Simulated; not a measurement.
A (001) slab of Ti2O (P-3m1 (No. 164)), 9 planes, outer planes Ti (top) and Ti (bottom), with 9 atoms (Ti6O3) in a surface cell of A = 7.685 Å², as cut from the bulk:

```yaml
crystal:
  lattice:
    - [2.97900, 0.00000, 0.00000]
    - [-1.48950, 2.57989, 0.00000]
    - [0.00000, 0.00000, 27.16785]
  atoms:
    - { symbol: Ti, position: [0.33333, 0.66667, 0.27606] }
    - { symbol: O, position: [0.00000, 0.00000, 0.32314] }
    - { symbol: Ti, position: [0.66667, 0.33333, 0.37021] }
    - { symbol: Ti, position: [0.33333, 0.66667, 0.45293] }
    - { symbol: O, position: [0.00000, 0.00000, 0.50000] }
    - { symbol: Ti, position: [0.66667, 0.33333, 0.54707] }
    - { symbol: Ti, position: [0.33333, 0.66667, 0.62979] }
    - { symbol: O, position: [0.00000, 0.00000, 0.67686] }
    - { symbol: Ti, position: [0.66667, 0.33333, 0.72394] }
```

Method: DFT PBE, scalar-relativistic, plane waves, PAW. Settings: cutoff 420 eV, Γ-centred mesh 12×12×1 on the computed 9-atom cell, Gaussian smearing of 0.10 eV; no spin polarisation.

Against the same 9 atoms in the bulk, the slab as cut lies 2.844 eV higher and the relaxed slab 2.826 eV higher.

Q: Work out the surface energy before and after relaxation.

A: The slab has two faces, so γ = (E_slab − N·E_bulk)/(2A), the mean of both. As cut: 2.844/(2 × 7.685) = 0.1850 eV/Å², and 1 eV/Å² = 16.02 J/m², so γ = 2.96 J/m². Relaxed: 2.826/(2 × 7.685) = 0.1839 eV/Å² = 2.95 J/m². Relaxation recovers 0.6 % of the cost of cutting.

Q: What is the ideal work of this cut, per area?

A: Griffith's ideal work is 2γ: 5.93 J/m² if the new faces stay rigid, 5.89 J/m² if they relax. Other cuts parallel to this plane can cost less. One thickness was run, 9 planes, so γ can still shift with it.

Spin polarisation was left out, and a magnetic state may lie lower.

Wall-clock times, where recorded: PBE single point (2 runs, 3 to 9 atoms), 4.6 to 27 s each; PBE cell relaxation (3 atoms), 66 s; PBE relaxation (9 atoms), 2.2 min. They ran on one thread of Arm Neoverse V1 or Intel Xeon Platinum 8259CL (Skylake/Cascade Lake), where recorded. This isn't a like-for-like benchmark. Some hosts were shared with other jobs. The program was a development build.
